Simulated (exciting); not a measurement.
This exciting sodium run on ZnNi needs a look.

input.xml

```xml
<input>
  <title>ZnNi</title>
  <structure speciespath="./" tshift="false" cartesian="true">
    <crystal scale="5.0619821223">
      <basevect>0.999999999993 0.000000000000 0.000000000000</basevect>
      <basevect>0.000000000000 0.999999999993 0.000000000000</basevect>
      <basevect>0.000000000000 0.000000000000 1.166953116683</basevect>
    </crystal>
    <species speciesfile="Zn.xml" rmt="2">
      <atom coord="2.530991061132 2.530991061132 2.953547907105" bfcmt="0 0 0"/>
    </species>
    <species speciesfile="Ni.xml" rmt="2">
      <atom coord="0.000000000000 0.000000000000 0.000000000000" bfcmt="0 0 -8"/>
    </species>
  </structure>
  <groundstate do="fromscratch" ngridk="8 8 7" rgkmax="8" gmaxvr="14" lmaxapw="10" lmaxmat="10" lmaxvr="8" xctype="LDA_PW" stype="gaussian" swidth="0.00367493" nempty="24" ValenceRelativity="iora*" epsengy="1e-06" epspot="1e-06" maxscl="75" outputlevel="normal">
    <spin reducebf="0.5"/>
  </groundstate>
  <properties>
    <masstensor vklem="0 0 0.5" ndspem="1" deltaem="0.025"/>
    <DFTD2/>
  </properties>
</input>
```

Potentials or basis: all-electron LAPW+lo, shipped species files, valence relativity iora*.

Run with:

```bash
$ OMP_NUM_THREADS=1 exciting_smp
```

Output:

```text
Parser ERROR: 'gaussian                                                                        ' is not valid selection for stype
```

How did it end, and where is the flaw?

The input was rejected before any iteration. The input holds a flaw that was put in on purpose: smearing word that the schema lacks (stype = gaussian).

Cost: the exciting run behind this (2 atoms in its input) lasted 0.01 s of wall time on one thread of Intel Xeon Platinum 8488C (Sapphire Rapids). The host was shared, so the time is rough.
